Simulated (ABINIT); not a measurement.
A run of ABINIT 10.8.3 (patched build) is set up as follows.

File run.abi:

```
pp_dirpath "./"
pseudos "73_Ta_13_2.2_2.6_pbe_n_v1.0.psp8, 34_Se_16_1.9_2.1_pbe_n_v1.0.psp8"

acell 13.2867433525 13.2867433525 13.2867433525
rprim
     0.2468914443     0.1425428418     0.9585020360
    -0.2468914443     0.1425428418     0.9585020360
     0.0000000000    -0.2850856837     0.9585020360
ntypat 2
znucl 73 34
natom 3
typat 1 2 2
xred
     0.9999379300     0.9999379300     0.9999379300
     0.5841710600     0.5841710600     0.5841710600
     0.7488910100     0.7488910100     0.7488910100

ecut 34.0

kptopt 1
ngkpt 7 7 7
nshiftk 1
shiftk 0.0 0.0 0.0

ixc 11

nband 27
occopt 3
tsmear 0.00183747

nstep 100
tolvrs 1.0e-10

iomode 3
prtwf 0
prtden 0
prteig 0
prtebands 0
enunit 2
```

Potentials or basis: SPMS NC PBE v1.0.

Run with:

```bash
$ abinit run.abi > log 2>&1
```

(1) Estimate the pressure.

(2) What does it give for the band gap on the k mesh?

(3) Predict the largest force.

Results:

(1) 0.9 GPa.

(2) none (metal or under the smearing width).

(3) 0.163 eV/Å.

The PBE single point behind this (3 atoms in its input) took 12 min of wall time on one thread of Arm Neoverse V1. The host was shared, so the time is rough.
